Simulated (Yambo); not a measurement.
A run of Yambo 5.3.0 is set up as follows.

Contents of optics1.in:

```
optics
chi
Chimod= "HARTREE"
% BndsRnXd
 1 | 33 |
%
NGsBlkXd= 3 Ry
% LongDrXd
 1 | 1 | 0 |
%
% QpntsRXd
 1 | 1 |
%
% EnRngeXd
 0 | 10 | eV
%
% DmRngeXd
 0.3 | 0.3 | eV
%
ETStpsXd= 300
```

scf.in

```
&CONTROL
  calculation = 'scf'
  prefix = 'pwscf'
  outdir = './tmp'
  pseudo_dir = './pseudo'
/
&SYSTEM
  ibrav = 0
  nat = 2
  ntyp = 2
  ecutwfc = 84
  nbnd = 14
  occupations = 'smearing'
  smearing = 'fd'
  degauss = 0.00367493
  force_symmorphic = .true.
/
&ELECTRONS
  conv_thr = 4d-10
  electron_maxstep = 120
  mixing_beta = 0.5
/
ATOMIC_SPECIES
Ba   137.3270 Ba.upf
O     15.9990 O.upf
CELL_PARAMETERS angstrom
   0.0000000000    2.7500000000    2.7500000000
   2.7500000000    0.0000000000    2.7500000000
   2.7500000000    2.7500000000    0.0000000000
ATOMIC_POSITIONS angstrom
Ba     0.0000000000    0.0000000000    0.0000000000
O      2.7500000000    2.7500000000    2.7500000000
K_POINTS automatic
18 18 18 0 0 0
```

nscf.in

```
&CONTROL
  calculation = 'nscf'
  prefix = 'pwscf'
  outdir = './tmp'
  pseudo_dir = './pseudo'
/
&SYSTEM
  ibrav = 0
  nat = 2
  ntyp = 2
  ecutwfc = 84
  nbnd = 33
  occupations = 'fixed'
  force_symmorphic = .true.
/
&ELECTRONS
  conv_thr = 1d-08
  diago_full_acc = .true.
  diago_thr_init = 1d-06
/
ATOMIC_SPECIES
Ba   137.3270 Ba.upf
O     15.9990 O.upf
CELL_PARAMETERS angstrom
   0.0000000000    2.7500000000    2.7500000000
   2.7500000000    0.0000000000    2.7500000000
   2.7500000000    2.7500000000    0.0000000000
ATOMIC_POSITIONS angstrom
Ba     0.0000000000    0.0000000000    0.0000000000
O      2.7500000000    2.7500000000    2.7500000000
K_POINTS automatic
18 18 18 0 0 0
```

Potentials or basis: PseudoDojo 0.4.1 SR PBEsol standard.

Launch:

```sh
$ OMP_NUM_THREADS=1 pw.x -in scf.in > scf.out
$ OMP_NUM_THREADS=1 pw.x -in nscf.in > nscf.out
$ cd tmp/pwscf.save; p2y; mv SAVE ../..; cd ../..
$ OMP_NUM_THREADS=1 yambo
$ OMP_NUM_THREADS=1 yambo -F optics1.in -J optics1 -C optics1_out
```

Task: Estimate the absorption peak.

Result: 7.76 eV.

Task: What does it give for the electronic dielectric constant along the field?

Result: 4.12.

Task: Predict the electronic dielectric constant along the field, independent particles.

Result: 4.55.

Dielectric function (along the field direction of the input):
| energy (eV) | real part | imaginary part |
| --- | --- | --- |
| 0.27 | 4.13 | 0.13 |
| 0.77 | 4.18 | 0.14 |
| 1.27 | 4.28 | 0.18 |
| 1.77 | 4.47 | 0.28 |
| 2.31 | 4.61 | 0.64 |
| 2.81 | 4.53 | 0.86 |
| 3.31 | 4.53 | 0.97 |
| 3.85 | 4.69 | 1.15 |
| 4.35 | 4.82 | 1.49 |
| 4.85 | 4.84 | 1.88 |
| 5.38 | 4.87 | 2.35 |
| 5.89 | 4.85 | 2.99 |
| 6.39 | 4.32 | 3.93 |
| 6.92 | 3.51 | 4.00 |
| 7.42 | 3.12 | 4.63 |
| 7.93 | 1.56 | 4.86 |
| 8.46 | 0.80 | 3.91 |
| 8.96 | 0.50 | 3.48 |
| 9.46 | 0.02 | 2.92 |
| 10.00 | -0.08 | 2.14 |

Caveat: this release of the barium file is off; these spectra lack excitons.

The Yambo run behind this (2 atoms in its input) took 46 s of wall time on one thread of Arm Neoverse V2. The host was shared, so the time is rough. The ground-state run before it isn't counted.
